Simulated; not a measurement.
The computed numbers are results of PBE with spin–orbit coupling (two-component spinors) in a plane-wave PAW code at 420 eV, Γ-centred 6×4×10 mesh, 0.05 eV Gaussian smearing. The datasets are the program's generated set soft_2.

The calculation on RuX2, where X is one element, gave:

* Space group: Pnnm (No. 58)
* Conventional cell: a = 6.021 Å, b = 6.747 Å, c = 3.231 Å, α = 90.00°, β = 90.00°, γ = 90.00°
* Volume: 21.87 Å³/atom
* Band gap: 0.06 eV (close to the smearing width)
* Smallest direct gap: 0.57 eV
* Magnetic state: non-magnetic
* Site spin moments: none
* Formation energy from the elements (0 K, uncorrected): -0.22 eV/atom

Sites: X on 4g, Ru on 2a.

Which element is X?
A. Sb
B. In
C. Sn
D. I

A. X is Sb, so the compound is RuSb2.

The chain of runs began from a cell as deposited in COD, expanded in volume. The relaxed cell is 4 % larger in volume than the cell of this structure in the Crystallography Open Database (21.05 Å³/atom, 1977).

Timing: the run behind this (6 atoms in its input, 2 SCF iterations) needed 11 min (wall time) on 4 threads of Arm Neoverse V1, with a peak memory of 3.8 GiB. The host was shared, so the time is rough. The program was a development build.
